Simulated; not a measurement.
EuCd:

```
Eu Cd
1.0
     3.91685    0.00000    0.00000
     0.00000    3.91685    0.00000
     0.00000    0.00000    3.91685
Eu Cd
1 1
Direct
  0.50000 0.50000 0.50000
  0.00000 0.00000 0.00000
```

The cell comes from a database or a generator and needn't be the stable form of this composition.

Program: an electronic-structure code. Alike in all runs: task single point; level PBE; potentials or basis built-in PAW; spin collinear, ferromagnetic start; cell as given; k mesh 6 × 6 × 6; cutoff (eV) 420; smearing fermi-dirac 0.05 eV.

Question: Order these runs on this cell by their pressure, lowest first.
A. fixed moment (μB) 14.0
B. fixed moment (μB) 5.2
C. fixed moment (μB) 10.5
D. fixed moment (μB) 1.8

Answer: D (-1.3 GPa), B (0.8 GPa), C (4.8 GPa), A (13.2 GPa).

Caveats: the total moment is fixed, so each spin has its own Fermi level; the thresholds are loose for stress.

Run times: 4 timed runs behind this (PBE single point; inputs of 2 atoms) took 3.1 to 23 s of wall time each, on 2 threads of Arm Neoverse V2. The hosts were shared, so the times are rough. The program was a development build.
